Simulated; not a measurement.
## RbBH₄ (C222)

Computed with DFT PBEsol, scalar-relativistic, plane waves, PAW.

Cutoff 420 eV; k points 6×6×6 on the computed 6-atom cell (Γ-centred); Gaussian smearing, width 0.02 eV; no spin polarisation.

The structure is relaxed at this level of theory with its symmetry kept.

The structure is orthorhombic, space group C222 (No. 21). The conventional cell has a = 6.088 Å, b = 6.103 Å, c = 4.153 Å, α = 90.00°, β = 90.00°, γ = 90.00°. Around Rb (site symmetry 222) lie 8 H at 2.80 Å. B (site symmetry 222) is surrounded by 4 H at 1.23 Å. H (site symmetry 1) is surrounded by 1 B at 1.23 Å.

```
Volume per atom                                                                                                                             : 12.86 Å³
Formation energy from the elements' standard states (uncorrected)                                                                           : -0.350 eV/atom
Kohn–Sham band gap                                                                                                                          : 5.17 eV, indirect from Y to R
Löwdin character of the top 1 eV of the valence band                                                                                        : B 2p 50 %, H 1s 48 %
Electron masses at the edge by Cartesian direction of the standard setting (m_e; degenerate bands sorted by energy; no spin-orbit coupling) : x: 0.60; y: 0.60; z: 0.57
Hole masses at the edge by Cartesian direction of the standard setting (m_e; degenerate bands sorted by energy; no spin-orbit coupling)     : x: 4.3; y: 4.1; z: 0.68
Bulk modulus                                                                                                                                : 14.6 GPa
Its pressure derivative                                                                                                                     : 4.7
Bader charges (e)                                                                                                                           : Rb (1 in the cell) 0.85, B (1 in the cell) 1.61, H (4 in the cell) -0.61
```

Cost: 8 runs of about 2.1 core-minutes in all, on Intel Xeon 6975P-C (Granite Rapids) (shared hosts).